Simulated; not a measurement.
ZrS: enthalpy under pressure, worked through

Theory: DFT r2SCAN, scalar-relativistic, plane waves, PAW. Run with 500 eV cutoff, 14×14×14 k-mesh, Gaussian smearing of 0.10 eV, no spin polarisation.

Reference structure (relaxed):

```
CELL_PARAMETERS angstrom
0.00000 2.61246 2.61246
2.61246 0.00000 2.61246
2.61246 2.61246 0.00000
ATOMIC_POSITIONS crystal
Zr 0.00000 0.00000 0.00000
S 0.50000 0.50000 0.50000
```

Cell and atoms were relaxed at each target pressure within the start's symmetry (Fm-3m), at zero temperature; other phases can be more stable under pressure. H = E + PV with P the target; E is the free energy at the smearing used, whose derivative the pressure is, per atom and counted from zero pressure. The mesh named is that at zero pressure; some other pressures ran on another.

| P (GPa) | V (Å³/atom) | E − E0 (meV) | H − H0 (meV) |
| --- | --- | --- | --- |
| 0 | 17.830 | 0.0 | 0.0 |
| 3 | 17.465 | 3.3 | 330.3 |
| 8 | 16.939 | 21.1 | 866.9 |
| 15 | 16.321 | 65.0 | 1593.1 |
| 30 | 15.295 | 206.6 | 3070.5 |
| 60 | 13.890 | 588.1 | 5789.7 |

Thermodynamics gives dH/dP = V along a relaxed path. Integrate V over P by the trapezoid rule and compare with the computed enthalpies.

With 1 eV/Å³ = 160.22 GPa, each step adds the mean volume times ΔP / 160.22:
```tsv
P (GPa)	∫V dP (meV)	H − H0 (meV)	difference (meV)
3	330.4	330.3	0.1
8	867.3	866.9	0.3
15	1593.8	1593.1	0.8
30	3073.8	3070.5	3.3
60	5806.2	5789.7	16.5
```

V(P) curves upward, so the trapezoid rule runs high; integrating a smooth curve through the same points puts that excess at about 12.8 meV at 60 GPa, against the 16.5 meV found. What is left comes from the shape of V(P) between points this far apart, and from the mesh, the smearing and the stress tolerance.

At 60 GPa, how much of the enthalpy change is stored energy and how much is the PV term?

E rises by 588 meV/atom and PV is 60 × 13.890 / 160.22 = 5202 meV/atom, so PV makes 90 % of ΔH. So between rival structures at high pressure a small difference in volume can outweigh the difference in energy: 1 % of this volume is worth 52.0 meV/atom at this pressure.

What bulk modulus do the lowest pressures give?

From the pressures that the runs reached, -3.01 GPa (18.232 Å³) and 2.99 GPa (17.465 Å³), B = −ΔP/Δln V = 6.00 / 0.0430 = 140 GPa, a mean over that range.

Timing: 7 of the runs behind this (inputs of 2 atoms) took 22 to 36 s of wall time each (median 24 s), on one thread of Arm Neoverse V2 (where recorded). Among them: r2SCAN cell relaxation, 30 s. Some hosts were shared, and the program was a development build.
